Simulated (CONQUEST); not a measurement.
# ZnS (F-43m) in CONQUEST: a series of runs

The runs below take ZnS through equation of state, with PBEsol.

All numbers are computed with CONQUEST 1.3; they aren't measurements. Logs are shortened: lines on timing, memory, paths and dates and some standing lists are left out, and cuts for length are marked.

**What was measured.**

“Electronic, vibrational, and thermodynamic properties of ZnS (zincblende and rocksalt structure)”, 2009, arxiv:0911.5022 quotes, for a bulk crystal of ZnS: bulk modulus 76.9 GPa.

The results are compared with them further down.

### 1 Starting point

It takes space group F-43m (No. 216, cubic). The conventional cell has a = 5.404 Å, b = 5.404 Å, c = 5.404 Å, α = 90.00°, β = 90.00°, γ = 90.00°. Around Zn (site symmetry -43m) lie 4 S at 2.34 Å. S (site symmetry -43m) has 4 Zn at 2.34 Å as nearest neighbours.

### 2 Equation of state, PBEsol, 18.54 Å³/atom (volume scaled by 0.94)

Conquest_input reads:

```
IO.Title ZnS
IO.Coordinates coords.dat
IO.FractionalAtomicCoords T
IO.Iprint 2
IO.Iprint_init 1
General.NumberOfSpecies 2
General.PseudopotentialType hamann
AtomMove.TypeOfRun static
AtomMove.FullStress T
Grid.PointsAlongX 36
Grid.PointsAlongY 36
Grid.PointsAlongZ 60
DM.SolutionMethod diagon
Diag.MPMesh T
Diag.GammaCentred T
Diag.MPMeshX 7
Diag.MPMeshY 7
Diag.MPMeshZ 5
Diag.kT 0.00183747
minE.SCTolerance 1e-6
SC.MaxIters 100
IO.AtomChargeOutput T
%block ChemicalSpeciesLabel
1 65.390 Zn
2 32.070 S
%endblock
```

coords.dat reads:

```
    7.0736216611     0.0000000000     0.0000000000
    0.0000000000     7.0736216611     0.0000000000
    0.0000000000     0.0000000000    10.0036116870
4
  0.0000000000   0.5000000000   0.2500000000 1 T T T
  0.5000000000   0.0000000000   0.7500000000 1 T T T
  0.0000000000   0.0000000000   0.0000000000 2 T T T
  0.5000000000   0.5000000000   0.5000000000 2 T T T
```

Potentials or basis: PseudoDojo NC PBEsol, DZP, grid of 36 × 36 × 60 points.

Started as:

```
$ Conquest
```

Log:

```text
Simulation cell dimensions:     7.0736 a0 x     7.0736 a0 x    10.0036 a0

      Atomic coordinates (a0)
         Atom         X         Y         Z  Species
            1    0.0000    3.5368    2.5009        1
            2    3.5368    0.0000    7.5027        1
            3    0.0000    0.0000    0.0000        2
            4    3.5368    3.5368    5.0018        2

         Monkhorst-Pack mesh:   7 x   7 x   5 gamma-centred
        This calculation includes non-local pseudopotentials,
         with a maximum core radius of      6.25288158

    Job title: ZnS
    Job to be run: static calculation

[... 5 lines left out ...]
      Using Fermi-Dirac smearing

    Integration grid size:     36 x   36 x   60

    Integration grid spacing:  0.196 a0 x 0.196 a0 x 0.167 a0

    Number of species:  2
    --------------------------------------------------------
    |   #  mass (au)  Charge (e)  SF Rad (a0)  NSF  Label  |
    --------------------------------------------------------
    |   1     65.390      20.000        6.484   19  Zn     |
    |   2     32.070       6.000        6.288   13  S      |
    --------------------------------------------------------
          SCF tolerance:                 0.00000100
          SCF iterations:               100

    LibXC version:  6. 2. 2
    Using the GGA functional Perdew, Burke & Ernzerhof SOL
    Using the GGA functional Perdew, Burke & Ernzerhof SOL

           radial cut-off to be used is taken to be max PAO cut-off radius for this species:    6.252882

           greatest ang. mom. for making density from PAOs:  2

           radial cut-off to be used is taken to be max PAO cut-off radius for this species:    6.083497

           greatest ang. mom. for making density from PAOs:  2
    Minimum blocs/proc is     1215. Maximum blocs/proc is     1215
    set_atom_dens: In set_atomic_density, electrons :      52.000000000000
 matrix_size & matrix_size_padH =           64          64

    Screened ion int: energy:    -376.762901610661 Ha

    new_SC_potl: Starting.  Tolerance:  0.10000E-05

    PulayMixSC: Starting Pulay mixing, A_up =  0.500 A_dn =  0.500
    PulayMixSC: Spin non-polarised calculation.
          Harris-Foulkes Energy            :      -439.970945920205168 Ha
          (TS=0 as O(N) or entropic contribution is negligible)
          DFT Total Energy                 :      -439.888769572085607 Ha
          Total number of electrons        :        51.999999999999247
    PulayMixSC: Pulay iteration     1 residual:              0.22149E-02
          Harris-Foulkes Energy            :      -439.936368934395659 Ha
          (TS=0 as O(N) or entropic contribution is negligible)
          DFT Total Energy                 :      -439.934069780617790 Ha
          Total number of electrons        :        52.000015870130483
    PulayMixSC: Pulay iteration     2 residual:              0.85986E-03
          Harris-Foulkes Energy            :      -439.935287202440975 Ha
          (TS=0 as O(N) or entropic contribution is negligible)
          DFT Total Energy                 :      -439.935180764357483 Ha
          Total number of electrons        :        52.000023077328336
    PulayMixSC: Pulay iteration     3 residual:              0.40423E-03
          Harris-Foulkes Energy            :      -439.935186571712620 Ha
          (TS=0 as O(N) or entropic contribution is negligible)
          DFT Total Energy                 :      -439.935185879796222 Ha
          Total number of electrons        :        52.000032779840822
    PulayMixSC: Pulay iteration     4 residual:              0.11303E-04
          Harris-Foulkes Energy            :      -439.935186209409267 Ha
          (TS=0 as O(N) or entropic contribution is negligible)
          DFT Total Energy                 :      -439.935186176095215 Ha
          Total number of electrons        :        52.000032753054512
    PulayMixSC: Pulay iteration     5 residual:              0.34935E-05
          Harris-Foulkes Energy            :      -439.935186181715324 Ha
          (TS=0 as O(N) or entropic contribution is negligible)
          DFT Total Energy                 :      -439.935186180942083 Ha
          Total number of electrons        :        52.000032783009480
    PulayMixSC: Pulay iteration     6 residual:              0.35391E-06
    PulayMixSC: Reached SCF tolerance of  0.35391E-06 after      6 iterations
      | Number of electrons      =        52.000033
      |* band energy as 2Tr[K.H] =       -71.365495778340772 Ha
      |  screened ion-ion energy =      -376.762901610661174 Ha
      |  Ha correction           =         2.574581774430166 Ha
      |  XC correction           =         5.618634568328538 Ha
      |* Harris-Foulkes energy   =      -439.935186181715324 Ha
      |* DFT total energy        =      -439.935186180942083 Ha
      |  estimated accuracy      =        -0.000000000773241 Ha

    force: Forces on atoms (Ha/a0)
    force:  Atom   X              Y              Z
    force:     1   0.0000000000  -0.0000000000  -0.0000000000
    force:     2  -0.0000000000   0.0000000000  -0.0000000000
    force:     3  -0.0000000000  -0.0000000000   0.0000000000
    force:     4   0.0000000000   0.0000000000  -0.0000000000

    force: Maximum force :        0.00000000(Ha/a0) on atom         2 in z direction
    force: Force Residual:        0.00000000 Ha/a0
    force: Total stress:         -5.42362675     0.00000000     0.00000000 GPa
                             0.00000000    -5.42362675     0.00000000
                             0.00000000     0.00000000    -5.64689249
    force: Average pressure:      5.49804866 GPa

    force: Finished force
    get_E_and_F: Change in energy during last step of electronic optimisation:  0.27694E-07

    BIBLIOGRAPHY: Please consider citing the following references in the conquest.bib file

    CONQUEST:         Bowler2002pt, Miyazaki2004, Nakata2020
    Basis:            Bowler2019
    DM:               Bowler:2006xr
    Pseudopotentials: Hamann2013, Bowler2019
    XC references from LibXC:
```

Run time: 24 s. Hardware: 1 thread of Intel Xeon 6975P-C (Granite Rapids), shared host; peak memory 0.47 GiB.

Results:

| Quantity | Value |
| --- | --- |
| Free energy | -11971.2463 eV |
| Pressure | 5.5 GPa |
| Band gap on the k mesh | 2.56 eV |
| Mulliken charges | Zn +0.17; S -0.17 e |

Caveat: Mulliken charges move with the basis; an odd mesh through Γ misses points on the zone boundary, where band edges often lie; the basis of atomic orbitals isn't converged, which shifts pressures, moduli and gaps; the run breaks the cell's symmetry a little.

### 3 Equation of state, PBEsol, 18.94 Å³/atom (volume scaled by 0.96)

Conquest_input is that of step 2.

coords.dat reads:

```
    7.1234375395     0.0000000000     0.0000000000
    0.0000000000     7.1234375395     0.0000000000
    0.0000000000     0.0000000000    10.0740619778
4
  0.0000000000   0.5000000000   0.2500000000 1 T T T
  0.5000000000   0.0000000000   0.7500000000 1 T T T
  0.0000000000   0.0000000000   0.0000000000 2 T T T
  0.5000000000   0.5000000000   0.5000000000 2 T T T
```

Potentials or basis: PseudoDojo NC PBEsol, DZP, grid of 36 × 36 × 60 points.

Started as:

```
$ Conquest
```

Run time: 25 s. Hardware: 1 thread of Intel Xeon 6975P-C (Granite Rapids), shared host; peak memory 0.47 GiB.

Results (log left out):

```yaml
Free_energy: -11971.2920 eV
Pressure: 3.8 GPa
Band_gap_on_the_k_mesh: 2.44 eV
Mulliken_charges: Zn +0.18; S -0.18 e
```

Caveat: Mulliken charges move with the basis; an odd mesh through Γ misses points on the zone boundary, where band edges often lie; the basis of atomic orbitals isn't converged, which shifts pressures, moduli and gaps; the run breaks the cell's symmetry a little.

### 4 Equation of state, PBEsol, 19.33 Å³/atom (volume scaled by 0.98)

Conquest_input is that of step 3.

coords.dat reads:

```
    7.1725662474     0.0000000000     0.0000000000
    0.0000000000     7.1725662474     0.0000000000
    0.0000000000     0.0000000000    10.1435404628
4
  0.0000000000   0.5000000000   0.2500000000 1 T T T
  0.5000000000   0.0000000000   0.7500000000 1 T T T
  0.0000000000   0.0000000000   0.0000000000 2 T T T
  0.5000000000   0.5000000000   0.5000000000 2 T T T
```

Started as:

```
$ Conquest
```

Run time: 25 s. Hardware: 1 thread of Intel Xeon 6975P-C (Granite Rapids), shared host; peak memory 0.47 GiB.

It converged, with:

* Free energy: -11971.3207 eV
* Pressure: 2.1 GPa
* Band gap on the k mesh: 2.33 eV
* Mulliken charges: Zn +0.19; S -0.19 e

Caveat: Mulliken charges move with the basis; an odd mesh through Γ misses points on the zone boundary, where band edges often lie; the basis of atomic orbitals isn't converged, which shifts pressures, moduli and gaps; the run breaks the cell's symmetry a little.

### 5 Equation of state, PBEsol, 19.73 Å³/atom

Conquest_input is that of step 4.

coords.dat reads:

```
    7.2210310030     0.0000000000     0.0000000000
    0.0000000000     7.2210310030     0.0000000000
    0.0000000000     0.0000000000    10.2120799775
4
  0.0000000000   0.5000000000   0.2500000000 1 T T T
  0.5000000000   0.0000000000   0.7500000000 1 T T T
  0.0000000000   0.0000000000   0.0000000000 2 T T T
  0.5000000000   0.5000000000   0.5000000000 2 T T T
```

Started as:

```
$ Conquest
```

It took 25 s on 1 thread of Intel Xeon 6975P-C (Granite Rapids), shared host; peak memory 0.47 GiB.

It converged, with:

```yaml
Free_energy: -11971.3339 eV
Pressure: 0.6 GPa
Band_gap_on_the_k_mesh: 2.22 eV
Mulliken_charges: Zn +0.20; S -0.20 e
```

Caveat: Mulliken charges move with the basis; an odd mesh through Γ misses points on the zone boundary, where band edges often lie; the basis of atomic orbitals isn't converged, which shifts pressures, moduli and gaps; the run breaks the cell's symmetry a little.

### 6 Equation of state, PBEsol, 20.12 Å³/atom (volume scaled by 1.02)

Conquest_input is that of step 5.

coords.dat reads:

```
    7.2688537941     0.0000000000     0.0000000000
    0.0000000000     7.2688537941     0.0000000000
    0.0000000000     0.0000000000    10.2797116172
4
  0.0000000000   0.5000000000   0.2500000000 1 T T T
  0.5000000000   0.0000000000   0.7500000000 1 T T T
  0.0000000000   0.0000000000   0.0000000000 2 T T T
  0.5000000000   0.5000000000   0.5000000000 2 T T T
```

Potentials or basis: PseudoDojo NC PBEsol, DZP, grid of 36 × 36 × 60 points.

Started as:

```
$ Conquest
```

Wall time 25 s (1 thread of Intel Xeon 6975P-C (Granite Rapids), shared host); peak memory 0.44 GiB.

The run converged. Its results:

* Free energy: -11971.3311 eV
* Pressure: -1.1 GPa
* Band gap on the k mesh: 2.11 eV
* Mulliken charges: Zn +0.21; S -0.21 e

Caveat: Mulliken charges move with the basis; an odd mesh through Γ misses points on the zone boundary, where band edges often lie; the basis of atomic orbitals isn't converged, which shifts pressures, moduli and gaps; the run breaks the cell's symmetry a little.

### 7 Equation of state, PBEsol, 20.52 Å³/atom (volume scaled by 1.04)

Conquest_input is that of step 6.

coords.dat reads:

```
    7.3160554660     0.0000000000     0.0000000000
    0.0000000000     7.3160554660     0.0000000000
    0.0000000000     0.0000000000    10.3464648617
4
  0.0000000000   0.5000000000   0.2500000000 1 T T T
  0.5000000000   0.0000000000   0.7500000000 1 T T T
  0.0000000000   0.0000000000   0.0000000000 2 T T T
  0.5000000000   0.5000000000   0.5000000000 2 T T T
```

Started as:

```
$ Conquest
```

It took 23 s on 1 thread of Intel Xeon 6975P-C (Granite Rapids), shared host; peak memory 0.43 GiB.

The run converged. Its results:

```
Free energy            : -11971.3143 eV
Pressure               : -2.3 GPa
Band gap on the k mesh : 2.01 eV
Mulliken charges       : Zn +0.22; S -0.22 e
```

Caveat: Mulliken charges move with the basis; an odd mesh through Γ misses points on the zone boundary, where band edges often lie; the basis of atomic orbitals isn't converged, which shifts pressures, moduli and gaps; the run breaks the cell's symmetry a little.

### 8 Equation of state, PBEsol, 20.91 Å³/atom (volume scaled by 1.06)

Conquest_input is that of step 7.

coords.dat reads:

```
    7.3626558017     0.0000000000     0.0000000000
    0.0000000000     7.3626558017     0.0000000000
    0.0000000000     0.0000000000    10.4123676887
4
  0.0000000000   0.5000000000   0.2500000000 1 T T T
  0.5000000000   0.0000000000   0.7500000000 1 T T T
  0.0000000000   0.0000000000   0.0000000000 2 T T T
  0.5000000000   0.5000000000   0.5000000000 2 T T T
```

Started as:

```
$ Conquest
```

Run time: 24 s. Hardware: 1 thread of Intel Xeon 6975P-C (Granite Rapids), shared host; peak memory 0.43 GiB.

The run converged. Its results:

| Property | Result |
| --- | --- |
| Free energy | -11971.2859 eV |
| Pressure | -3.4 GPa |
| Band gap on the k mesh | 1.92 eV |
| Mulliken charges | Zn +0.23; S -0.23 e |

Caveat: Mulliken charges move with the basis; an odd mesh through Γ misses points on the zone boundary, where band edges often lie; the basis of atomic orbitals isn't converged, which shifts pressures, moduli and gaps.

### 9 Equation of state, PBEsol

Potentials or basis: PseudoDojo NC PBEsol, DZP, grid of 36 × 36 × 60 points.

This step only gathers the single runs of the series.

Results:

```
Equilibrium volume                      : 19.86 Å³/atom
Bulk modulus                            : 74 GPa
Pressure derivative of the bulk modulus : 2.8 (rough: it moves with the points fitted)
```

Energy against volume, from the lowest point:
```
volume (Å³/atom)  energy (meV/atom)
          18.543              21.90
          18.938              10.46
          19.332               3.28
          19.727               0.00
          20.121               0.69
          20.516               4.89
          20.910              11.99
```

Caveat: the DZP basis gives volumes some 2 % larger than converged bases do, and moduli off by several per cent; the basis of atomic orbitals isn't converged, which shifts pressures, moduli and gaps.

### 10 For comparison

An earlier run on the cell as given: functional PBE; potentials or basis PseudoDojo NC PBE, DZP, grid cutoff 120 Ha; k mesh 7 × 7 × 5; occupations fermi-dirac, width 0.05 eV; no spin polarisation.

- Pressure: 4.2 GPa
- Band gap on the k mesh: 2.34 eV
- Mulliken charges: Zn +0.25; S -0.25 e

### 11 Against experiment

Step 9. Against the measured bulk modulus of ZnS, 76.9 GPa (quoted in “Electronic, vibrational, and thermodynamic properties of ZnS (zincblende and rocksalt structure)”, 2009, arxiv:0911.5022), the calculated 74 GPa is off by -3.3 %. The fit is for a static lattice scaled at fixed shape and fixed fractional positions.
